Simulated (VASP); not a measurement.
# Cu₃N: GW band gap, scheme by scheme

Cu₃N, Pm-3m (no. 221), 4 atoms in the cell. PBE, GW; PAW potentials Cu_GW, N_GW (PBE set).

| GW scheme | Iterations | Frequency points | Quasiparticle gap on the mesh (eV) | Gap of the starting point on the mesh (eV) | Quasiparticle gap at the zone centre (eV) | Starting gap at the zone centre (eV) | Correction of the gap between the band edges on the mesh (eV) | Time (s) |
|---|---|---|---|---|---|---|---|---|
| G0W0 low-scaling | 1 | 12 | 2.52 | 1.61 | 3.75 | 2.79 | 0.91 | 236 |
| G0W0 | 1 | 96 | 2.57 | 1.61 | 3.81 | 2.79 | 0.96 | 25 |
| evGW | 4 | 96 | 2.98 | 1.61 | 4.37 | 2.79 | 1.37 | 64 |
| QSGW | 5 | 96 | 3.05 | 1.61 | 4.51 | 2.79 | 1.44 | 165 |

Limits: the gaps are those between levels on the mesh, so a band edge that lies off it isn't seen; an odd mesh misses the points of the zone boundary, where band edges often lie; rows 3, 4: the gap still moves in the last iteration.

## Input of the first row

INCAR.step1:
```
SYSTEM = Cu3N
PREC = Accurate ; ENCUT = 500
ISMEAR = 0 ; SIGMA = 0.05
LASPH = .True. ; LREAL = .False.
GGA = PE ; ALGO = Normal
EDIFF = 1E-8 ; NELM = 150
LWAVE = .True. ; LCHARG = .False.
KPAR = 4
```

INCAR.step2, as INCAR.step1 but for:
```
- ALGO = Normal
- NELM = 150
+ ALGO = Exact
+ NELM = 1
+ ISTART = 1
+ NBANDS = 208
+ LOPTICS = .True.
```

INCAR.step3:
```
SYSTEM = Cu3N
PREC = Accurate ; ENCUT = 500
ISMEAR = 0 ; SIGMA = 0.05
LASPH = .True. ; LREAL = .False.
GGA = PE ; ALGO = G0W0R
NBANDS = 208 ; NBANDSGW = 23
ENCUTGW = 130 ; NOMEGA = 12
PRECFOCK = Fast ; ISTART = 1
LWAVE = .False. ; LCHARG = .False.
MAXMEM = 1800 ; LFOCKSTD = .True.
```

KPOINTS:
```
k-points
0
Gamma
  3 3 3
```

POSCAR:
```
Cu3N
1.0
    3.8070000000      0.0000000000      0.0000000000
    0.0000000000      3.8070000000      0.0000000000
    0.0000000000      0.0000000000      3.8070000000
Cu N
3 1
Direct
    0.0000000000      0.0000000000      0.5000000000
    0.0000000000      0.5000000000      0.0000000000
    0.5000000000      0.0000000000      0.0000000000
    0.0000000000      0.0000000000      0.0000000000
```

Commands (each step's output is kept before the next begins):
```
cat potpaw_PBE.64/Cu_GW/POTCAR potpaw_PBE.64/N_GW/POTCAR > POTCAR
cp INCAR.step1 INCAR
mpirun -np 4 vasp_std > vasp.out
cp INCAR.step2 INCAR
mpirun -np 4 vasp_std > vasp.out
cp INCAR.step3 INCAR
mpirun -np 4 vasp_std > vasp.out
```

Changes of the last row against the first:
```
(step 3)
- ALGO = G0W0R
- NBANDSGW = 23
- NOMEGA = 12
- MAXMEM = 1800
- LFOCKSTD = True
+ ALGO = QPGW
+ NBANDSGW = 29
+ NOMEGA = 96
+ NELMGW = 5
+ OMEGAMAX = 20
+ LOPTICS = True
+ LPEAD = True
+ KPAR = 4
```

VASP 6.6.1 took 236 s on 4 cores (Intel Xeon 6975P-C (Granite Rapids)), a shared host.
